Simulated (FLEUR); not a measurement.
# Si (P6/mmm) in FLEUR: convergence with Gmax

Aim: find how far Gmax must go before the results for Si settle, at LDA. This setting moves, with any that are tied to it; all else stays.

All numbers are computed with FLEUR MaX-R8.1 (later development tree); they aren't measurements. Logs are shortened: lines on timing, memory, paths and dates and some standing lists are left out, and cuts for length are marked.

## 1. The crystal as given

The structure is hexagonal, space group P6/mmm (No. 191). Conventional cell: a = 2.621 Å, b = 2.621 Å, c = 2.466 Å, α = 90.00°, β = 90.00°, γ = 120.00°. Around Si (site symmetry 6/mmm) lie 8 Si at 2.47 to 2.62 Å.

This isn't the form of Si at room conditions, which is diamond.

## 2. With Gmax 9

inp.xml reads:

```xml
<?xml version="1.0" encoding="UTF-8" standalone="no"?>
<fleurInput fleurInputVersion="0.39">
   <comment>
      Si                                                                                                  
   </comment>
   <calculationSetup>
      <cutoffs Kmax="4.54" Gmax="9.0" GmaxXC="9.0" numbands="0"/>
      <scfLoop itmax="60" minDistance="0.00001" maxIterBroyd="15" imix="Anderson" alpha="0.05" precondParam="0.0" spinf="2.0" sdNocoIR="T"/>
      <coreElectrons ctail="T" frcor="F" kcrel="0" coretail_lmax="0"/>
      <xcFunctional name="vwn" relativisticCorrections="F"/>
      <magnetism jspins="1"/>
      <soc l_soc="F" theta="0.0" phi="0.0" spav="F"/>
      <expertModes spex="0" secvar="F"/>
      <geometryOptimization l_f="T" forcealpha="1.0" forcemix="BFGS" epsdisp="0.0005" epsforce="0.0002"/>
      <ldaU l_linMix="F" mixParam="0.05" spinf="1.0"/>
   </calculationSetup>
   <cell>
      <bzIntegration valenceElectrons="12.0" mode="hist" fermiSmearingEnergy="0.00183747">
         <kPointListSelection listName="default-1"/>
         <!-- k-points included here -->
         <xi:include xmlns:xi="http://www.w3.org/2001/XInclude" href="kpts.xml"> </xi:include>
      </bzIntegration>
      <!-- symmetry operations included here -->
      <xi:include xmlns:xi="http://www.w3.org/2001/XInclude" href="sym.xml"> </xi:include>
      <bulkLattice scale="1.0">
         <bravaisMatrix>
            <row-1>    4.9521082179493519     0.0000000000000000     0.0000000000000000</row-1>
            <row-2>   -2.4760541090691621     4.2886515190183623     0.0000000000000000</row-2>
            <row-3>    0.0000000000000000     0.0000000000000000     4.6607343233048963</row-3>
         </bravaisMatrix>
      </bulkLattice>
   </cell>
   <atomSpecies>
      <species name="Silicon (Si)" element="Si" atomicNumber="14">
         <mtSphere radius="2.16" gridPoints="715" logIncrement="0.016"/>
         <atomicCutoffs lmax="9" lnonsphr="9"/>
         <electronConfig flipSpins="F">
            <coreConfig>(1s1/2)</coreConfig>
            <valenceConfig>(2s1/2) (2p1/2) (2p3/2) (3s1/2) (3p1/2) (3p3/2)</valenceConfig>
            <stateOccupation state="(3p1/2)" spinUp="0.333333" spinDown="0.333333"/>
            <stateOccupation state="(3p3/2)" spinUp="0.666667" spinDown="0.666667"/>
         </electronConfig>
         <energyParameters s="3" p="3" d="3" f="4"/>
         <lo type="SCLO" l="0" n="2" eDeriv="0"/>
         <lo type="SCLO" l="1" n="2" eDeriv="0"/>
         <lo type="SCLO" l="2" n="3" eDeriv="2"/>
         <lo type="SCLO" l="3" n="4" eDeriv="2"/>
      </species>
   </atomSpecies>
   <atomGroups>
      <atomGroup species="Silicon (Si)">
         <relPos label="                   1">.0000000000 .0000000000 .0000000000</relPos>
         <force calculate="T" relaxXYZ="TTT"/>
      </atomGroup>
   </atomGroups>
   <output dos="F" band="F" slice="F">
      <checks vchk="F" cdinf="F"/>
      <bandDOS minEnergy="-.5*Htr" maxEnergy="0.5*Htr" sigma="0.015" storeEVData="T"/>
      <vacuumDOS vacdos="F" integ="F" star="F" nstars="0" locx1="0.0" locy1="0.0" locx2="0.0" locy2="0.0" nstm="0" tworkf="0.0"/>
      <unfoldingBand unfoldBand="F" supercellX="1" supercellY="1" supercellZ="1"/>
      <plotting iplot="0" polar="F">
         <plot TwoD="T" vec1="  1.0  0.0  0.0" vec2="  0.0  1.0  0.0" vec3="  0.0  0.0  1.0" zero="  0.0  0.0  0.0" file="plot"/>
      </plotting>
      <chargeDensitySlicing numkpt="0" minEigenval="0.0" maxEigenval="0.0" nnne="0" pallst="F"/>
      <specialOutput eonly="F"/>
      <moessbauerParams electricFieldGradient="T" isomerShift="T" coreHyperfine="T" valenceHyperfine="T"/>
      <magneticCircularDichroism mcd="F" energyLo="-10.0" energyUp="0.0"/>
   </output>
  <!-- We include the file relax.xml here to enable relaxations (see documentation) -->
  <xi:include xmlns:xi="http://www.w3.org/2001/XInclude" href="relax.xml"> <xi:fallback/> </xi:include>
</fleurInput>
```

crystal.txt reads:

```
Si
&input cartesian=F /
2.6205428149  0.0000000000  0.0000000000
-1.3102714075  2.2694566494  0.0000000000
0.0000000000  0.0000000000  2.4663543900
1.8897261246
1.0 1.0 1.0

1
14 0.0000000000  0.0000000000  0.0000000000

&kpt div1=10 div2=10 div3=9 gamma=T /
```

Potentials or basis: all-electron, FLAPW.

On the command line:

```sh
> inpgen -f crystal.txt -profile fastHighL
> # inp.xml edited to the form shown
> fleur_MPI
```

What it wrote:

```text
Welcome to FLEUR        (www.flapw.de)
      MaX-Release 8.1          (www.max-centre.eu)

 ========== k-point set info ==========
 Selected k-point list: default-1
 k-point list type: mesh
 10 x 10 x 9
 Number of k points: 70

 ------------Calculation Setup---------------------------
 Number of MPI-tasks      :            1
 Number of PE/node        :            1
 Number of OMP-threads    :            1
 Most efficient MPI parallelization for:
           1           2           5           7          10          14          35          70
 Additional eigenvalue parallelization possible
 Number of basis functions:          202
 Approximate size of matrices (H+S) per k-point:         0.001 GB
 --------------------------------------------------------
 Iteration:     1   Distance:       4.77413188 me/bohr^3
 Iteration:     2   Distance:       4.51786661 me/bohr^3
 Iteration:     3   Distance:       0.97597694 me/bohr^3
 Iteration:     4   Distance:       0.30030416 me/bohr^3
 Iteration:     5   Distance:       0.06693925 me/bohr^3
 Iteration:     6   Distance:       0.01172211 me/bohr^3
 Iteration:     7   Distance:       0.00800697 me/bohr^3
 Iteration:     8   Distance:       0.00113868 me/bohr^3
 Iteration:     9   Distance:       0.00016592 me/bohr^3
 Iteration:    10   Distance:       0.00007554 me/bohr^3
 Iteration:    11   Distance:       0.00000401 me/bohr^3

 ********************************************************************
 Run finished successfully
 Stop message:
   Structural relaxation: Done
 ********************************************************************
```

out.xml (last iteration):

```text
<iteration numberForCurrentRun="   12" overallNumber="   12">
         <energyParameters units="Htr">
            <atomicEP atomType="1" spin="1" branch="3s" branchLowest="-4.56" branchHighest="1.14" value="-0.0090981830"/>
            <atomicEP atomType="1" spin="1" branch="3p" branchLowest="-2.98" branchHighest="1.60" value="0.1787646496"/>
            <atomicEP atomType="1" spin="1" branch="3d" branchLowest="-9.99" branchHighest="2.01" value="0.3753359496"/>
            <atomicEP atomType="1" spin="1" branch="4f" branchLowest="-9.99" branchHighest="4.15" value="0.5437613440"/>
            <loAtomicEP atomType="1" spin="1" branch="2s" branchLowest="-64.82" branchHighest="-4.56" value="-4.5656995103"/>
            <loAtomicEP atomType="1" spin="1" branch="2p" branchLowest="-9.99" branchHighest="-2.98" value="-2.9801478097"/>
            <loAtomicEP atomType="1" spin="1" branch="3d" branchLowest="-9.99" branchHighest="2.01" value="0.3753353379"/>
            <loAtomicEP atomType="1" spin="1" branch="4f" branchLowest="-9.99" branchHighest="4.15" value="0.5437643818"/>
         </energyParameters>
         <eigenvalues>
            <eigenvaluesAt spin="1" ikpt="1" k_x="0.00000000" k_y="0.00000000" k_z="0.00000000">
                      -4.5657761077       -2.9804416012       -2.9804416012       -2.9787132966       -0.1791496773
                       0.6158826987        0.6305071509        0.7152131144        0.7152131144        0.7888908435
            </eigenvaluesAt>
            <eigenvaluesAt spin="1" ikpt="2" k_x="0.00000000" k_y="0.00000000" k_z="0.11111111">
                      -4.5657675286       -2.9804361518       -2.9804361518       -2.9787867712       -0.1685617674
                       0.4726894138        0.7234550661        0.7234550661        0.7688743030        0.7972666756
            </eigenvaluesAt>
            <eigenvaluesAt spin="1" ikpt="3" k_x="0.00000000" k_y="0.00000000" k_z="0.22222222">
                      -4.5657458175       -2.9804224111       -2.9804224111       -2.9789723371       -0.1370370640
                       0.3307393435        0.7479804695        0.7479804696        0.8210330512        0.8210330512
            </eigenvaluesAt>
            <eigenvaluesAt spin="1" ikpt="4" k_x="0.00000000" k_y="0.00000000" k_z="0.33333333">
                      -4.5657212636       -2.9804071362       -2.9804071362       -2.9791835890       -0.0855969305
                       0.2037275386        0.7876120262        0.7876120263        0.8546562862        0.8546562863
            </eigenvaluesAt>
         </eigenvalues>
         <bandgap value="0.1075296682" units="eV"/>
         <sumValenceSingleParticleEnergies value="-26.4772014161" units="Htr"/>
         <FermiEnergy value="0.3387475343" units="Htr"/>
         <valenceDensity>
            <mtCharges spin="1">
               <mtCharge atomType="1" total="10.1553654" s="2.9563435" p="7.0541492" d="0.1333276" f="0.0103611"/>
            </mtCharges>
            <spinDependentCharge spin="1" total="12.0000000" interstitial="1.8446346" mtSpheres="10.1553654"/>
            <totalCharge value="12.0000000000"/>
         </valenceDensity>
         <coreStates atomType="     1" atomicNumber=" 14" spin="1" kinEnergy="    184.4250716526" eigValSum="   -129.6350221872" lostElectrons=" 0.000000">
            <state n="1" l="0" j="0.5" energy="-64.8175110936" weight="1.0000000000"/>
         </coreStates>
         <allElectronCharges>
            <spinDependentCharge spin="1" total="14.0000000" interstitial="1.8446346" mtSpheres="12.1553654"/>
            <totalCharge value="14.0000000001"/>
         </allElectronCharges>
         <moessbauerParams unitsHFF="kG" unitsIS="e/bohr^3" unitsEFG="Htr/bohr^2">
            <coreIsomerShift atomType="1" isTotal="1759.21668">
               <shell n="1" l="0" isomerShift="1759.21668"/>
            </coreIsomerShift>
            <isomerShift atomType="1" nucleusRadius="0.0000718" averageDensity="1892.28696"/>
            <electricFieldGradient atomType="1" VXX="0.12297" VYY="0.12297" VZZ="-0.24594" asymParam="0.00000">
            </electricFieldGradient>
         </moessbauerParams>
         <totalEnergy                                    value="     -289.0365099656" units="Htr">
            <sumOfEigenvalues                            value="     -156.1122236033">
               <coreElectrons value="-129.6350221872"/>
               <valenceElectrons value="-26.4772014161"/>
            </sumOfEigenvalues>
            <densityCoulombPotentialIntegral value="-419.3760051904"/>
            <densityEffectivePotentialIntegral value="-445.6304237558"/>
            <chargeDenXCDenIntegral value="-19.8733559219"/>
            <FockExchangeEnergyValence value="0.0000000000"/>
            <FockExchangeEnergyCore value="0.0000000000"/>
            <atomTypeDependentContributions atomType="1">
               <electronNucleiInteractionDifferentMTs value="341.5011288526"/>
               <MadelungTerm value="-7.4922227484"/>
            </atomTypeDependentContributions>
            <tkbTimesEntropy value="0.0001203552"/>
            <freeEnergy value="-289.0366303208"/>
            <extrapolationTo0K value="-289.0365701432"/>
         </totalEnergy>
         <totalForcesOnRepresentativeAtoms units="Htr/bohr">
            <forceTotal atomType="1" x="0.000000" y="0.000000" z="0.000000" F_x="0.00000000" F_y="0.00000000" F_z="0.00000000"/>
         </totalForcesOnRepresentativeAtoms>
      </iteration>
```

Wall time 18 s (1 thread of Arm Neoverse V1, shared host); peak memory 0.05 GiB.

Results:

```
Free energy                                           : -7865.0874 eV
Band gap on the k mesh                                : none (metal or under the smearing width)
Valence electrons inside the program's atomic spheres : Si 10.16 (radii Si 2.16 bohr)
```

## 3. With Gmax 10.3

Edit inp.xml of step 2 so:

```diff
@@ -6,3 +6,3 @@
    <calculationSetup>
-      <cutoffs Kmax="4.54" Gmax="9.0" GmaxXC="9.0" numbands="0"/>
+      <cutoffs Kmax="4.54" Gmax="10.3" GmaxXC="10.3" numbands="0"/>
       <scfLoop itmax="60" minDistance="0.00001" maxIterBroyd="15" imix="Anderson" alpha="0.05" precondParam="0.0" spinf="2.0" sdNocoIR="T"/>
```

crystal.txt is that of step 2.

Potentials or basis: all-electron, FLAPW.

On the command line:

```sh
> inpgen -f crystal.txt -profile fastHighL
> # inp.xml edited to the form shown
> fleur_MPI
```

Wall time 17 s (1 thread of Arm Neoverse V1, shared host); peak memory 0.05 GiB.

Results:

```
Free energy                                           : -7865.0877 eV
Band gap on the k mesh                                : none (metal or under the smearing width)
Valence electrons inside the program's atomic spheres : Si 10.16 (radii Si 2.16 bohr)
```

## 4. With Gmax 11.7

Edit inp.xml of step 3 so:

```diff
@@ -6,3 +6,3 @@
    <calculationSetup>
-      <cutoffs Kmax="4.54" Gmax="10.3" GmaxXC="10.3" numbands="0"/>
+      <cutoffs Kmax="4.54" Gmax="11.7" GmaxXC="11.7" numbands="0"/>
       <scfLoop itmax="60" minDistance="0.00001" maxIterBroyd="15" imix="Anderson" alpha="0.05" precondParam="0.0" spinf="2.0" sdNocoIR="T"/>
```

crystal.txt is that of step 3.

On the command line:

```sh
> inpgen -f crystal.txt -profile fastHighL
> # inp.xml edited to the form shown
> fleur_MPI
```

Wall time 17 s (1 thread of Arm Neoverse V1, shared host); peak memory 0.05 GiB.

What came out:

| Item | Value |
| --- | --- |
| Free energy | -7865.0876 eV |
| Band gap on the k mesh | none (metal or under the smearing width) |
| Valence electrons inside the program's atomic spheres | Si 10.16 (radii Si 2.16 bohr) |

## 5. With Gmax 13.5

Edit inp.xml of step 4 so:

```diff
@@ -6,3 +6,3 @@
    <calculationSetup>
-      <cutoffs Kmax="4.54" Gmax="11.7" GmaxXC="11.7" numbands="0"/>
+      <cutoffs Kmax="4.54" Gmax="13.5" GmaxXC="13.5" numbands="0"/>
       <scfLoop itmax="60" minDistance="0.00001" maxIterBroyd="15" imix="Anderson" alpha="0.05" precondParam="0.0" spinf="2.0" sdNocoIR="T"/>
```

crystal.txt is that of step 4.

On the command line:

```sh
> inpgen -f crystal.txt -profile fastHighL
> # inp.xml edited to the form shown
> fleur_MPI
```

Run time: 17 s. Hardware: 1 thread of Arm Neoverse V1, shared host; peak memory 0.05 GiB.

What came out:

```yaml
Free_energy: -7865.0876 eV
Band_gap_on_the_k_mesh: none (metal or under the smearing width)
Valence_electrons_inside_the_program's_atomic_spheres: Si 10.16 (radii Si 2.16 bohr)
```

## 6. With Gmax 15.8

Edit inp.xml of step 5 so:

```diff
@@ -6,3 +6,3 @@
    <calculationSetup>
-      <cutoffs Kmax="4.54" Gmax="13.5" GmaxXC="13.5" numbands="0"/>
+      <cutoffs Kmax="4.54" Gmax="15.8" GmaxXC="15.8" numbands="0"/>
       <scfLoop itmax="60" minDistance="0.00001" maxIterBroyd="15" imix="Anderson" alpha="0.05" precondParam="0.0" spinf="2.0" sdNocoIR="T"/>
```

crystal.txt is that of step 5.

Potentials or basis: all-electron, FLAPW.

On the command line:

```sh
> inpgen -f crystal.txt -profile fastHighL
> # inp.xml edited to the form shown
> fleur_MPI
```

Wall time 19 s (1 thread of Arm Neoverse V1, shared host); peak memory 0.05 GiB.

What came out:

```yaml
Free_energy: -7865.0876 eV
Band_gap_on_the_k_mesh: none (metal or under the smearing width)
Valence_electrons_inside_the_program's_atomic_spheres: Si 10.16 (radii Si 2.16 bohr)
```

## 7. With Gmax 18

Edit inp.xml of step 6 so:

```diff
@@ -6,3 +6,3 @@
    <calculationSetup>
-      <cutoffs Kmax="4.54" Gmax="15.8" GmaxXC="15.8" numbands="0"/>
+      <cutoffs Kmax="4.54" Gmax="18.0" GmaxXC="18.0" numbands="0"/>
       <scfLoop itmax="60" minDistance="0.00001" maxIterBroyd="15" imix="Anderson" alpha="0.05" precondParam="0.0" spinf="2.0" sdNocoIR="T"/>
```

crystal.txt is that of step 6.

On the command line:

```sh
> inpgen -f crystal.txt -profile fastHighL
> # inp.xml edited to the form shown
> fleur_MPI
```

Run time: 18 s. Hardware: 1 thread of Arm Neoverse V1, shared host; peak memory 0.05 GiB.

What came out:

| Item | Value |
| --- | --- |
| Free energy | -7865.0876 eV |
| Band gap on the k mesh | none (metal or under the smearing width) |
| Valence electrons inside the program's atomic spheres | Si 10.16 (radii Si 2.16 bohr) |

## 8. With Gmax 22.5

Edit inp.xml of step 7 so:

```diff
@@ -6,3 +6,3 @@
    <calculationSetup>
-      <cutoffs Kmax="4.54" Gmax="18.0" GmaxXC="18.0" numbands="0"/>
+      <cutoffs Kmax="4.54" Gmax="22.5" GmaxXC="22.5" numbands="0"/>
       <scfLoop itmax="60" minDistance="0.00001" maxIterBroyd="15" imix="Anderson" alpha="0.05" precondParam="0.0" spinf="2.0" sdNocoIR="T"/>
```

crystal.txt is that of step 7.

On the command line:

```sh
> inpgen -f crystal.txt -profile fastHighL
> # inp.xml edited to the form shown
> fleur_MPI
```

Wall time 19 s (1 thread of Arm Neoverse V1, shared host); peak memory 0.05 GiB.

What came out:

```
Free energy                                           : -7865.0876 eV
Band gap on the k mesh                                : none (metal or under the smearing width)
Valence electrons inside the program's atomic spheres : Si 10.16 (radii Si 2.16 bohr)
```

## 9. Summary

```csv
Gmax,"energy less the tightest run, at zero smearing (meV/atom)",SCF cycles,CPU time (s),peak memory (GiB)
9,0.25,12,18,0.05
10.3,-0.09,12,17,0.05
11.7,0.02,12,17,0.05
13.5,-0.01,12,17,0.05
15.8,0.00,12,19,0.05
18,0.00,12,18,0.05
22.5,0.00,12,19,0.05
```

Against the tightest run, the energy stays within 1 meV/atom from 9 on. The tightest run that finished is the yardstick and may itself not be fully converged.
